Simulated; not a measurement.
Crystal: NbTe2.

```
Te Nb
1.0
     3.72046    0.00000    0.00000
    -1.86023    3.22202    0.00000
     0.00000    0.00000    7.14827
Te Nb
2 1
Direct
  0.33333 0.66667 0.25437
  0.66667 0.33333 0.74563
  0.00000 0.00000 0.00000
```

Measurements of this composition are mostly on another form, of space group No. 12.

Base run:

| Property | Result |
| --- | --- |
| Program | unnamed code |
| Functional | LDA |
| Potentials or basis | all-electron LAPW, scalar-relativistic |
| Cutoff | 217 eV |
| Density cutoff | 870 eV |
| Basis error allowed | 0.002 eV/atom |
| k mesh | 8 × 8 × 4 |
| Occupations | fermi-dirac, width 0.05 eV |
| Spin | no spin polarisation |

Its results: pressure -5.1 GPa; largest force 0.311 eV/Å.

**Question.** After a change of settings the same cell gave: pressure -0.6 GPa; largest force 0.081 eV/Å. Which change was it?
A. functional from LDA to PBEsol; basis error allowed from 0.002 eV/atom to 0.001 eV/atom
B. functional from LDA to r2SCAN
C. functional from LDA to PBEsol; hubbard terms from none to Nb d U = 2 eV
D. functional from LDA to PBEsol; k mesh from 8 × 8 × 4 to 6 × 6 × 3

**Answer.** B.

Not every run made on this cell is shown here.

Timing: 9 timed runs behind this (inputs of 3 atoms) took 7.2 to 26 s of wall time each (median 15 s), on 2 threads of Arm Neoverse V1 or Arm Neoverse V2. For example: PBEsol single point, 13 s; LDA band structure, 15 s; PBEsol band structure, 16 s; r2SCAN band structure, 19 s. This isn't a like-for-like benchmark. The hosts were shared, and the program was a development build.
